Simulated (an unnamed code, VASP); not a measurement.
## Two plane-wave programs on Fe

```
Fe
1.0
     2.46619    0.00000    0.00000
    -1.23309    2.13578    0.00000
     0.00000    0.00000    3.89249
Fe
2
Direct
  0.33333 0.66667 0.25000
  0.66667 0.33333 0.75000
```

Change from the starting cell: volume scaled by 1.04, PAW files.

Alike in both runs: task electric field gradients; functional PBE; k mesh 17 × 17 × 10; occupations fermi-dirac, width 0.08 eV; no spin polarisation.

```csv
,VASP,unnamed code
version,VASP 6.6.1,unnamed code
potentials or method,"VASP PAW PBE potentials, release 64 (Fe)","PAW with the unnamed code's default frozen-core files, scalar-relativistic"
plane-wave cutoff (eV),520,420
valence electrons in the cell,16,32
```

|  | VASP | unnamed code | unnamed code less VASP |
| --- | --- | --- | --- |
| pressure (GPa) | -1.9 | -1.2 | +0.63 |
| largest component of the traceless stress (GPa) | 0.40 | 0.52 | +0.128 |
| Vzz of the field gradient on the site that differs most (V/Å²) | -7.3 | -4.1 | +3.17 |

The functional is the same, so the differences come from potentials, cutoffs and numerics. The two sets of potentials don't hold the same shells in valence.

Caveats: the run has no spin polarisation. Spin polarisation is off, so any magnetic state and its effect on volume and gap are missing.

How long it took:

- unnamed code: 7 s of wall time on 1 thread of an Arm Neoverse V1, started by `dft run input.yaml --threads 1 --pin off --max-ram 3072MiB --backend cpu --events-out ev --progress --plain --runs-dir out`.

Each time is that of a single run on a shared host, so it is rough. A time includes anything else that the run computed. The unnamed code was a development build. These times show the scale of the cost.
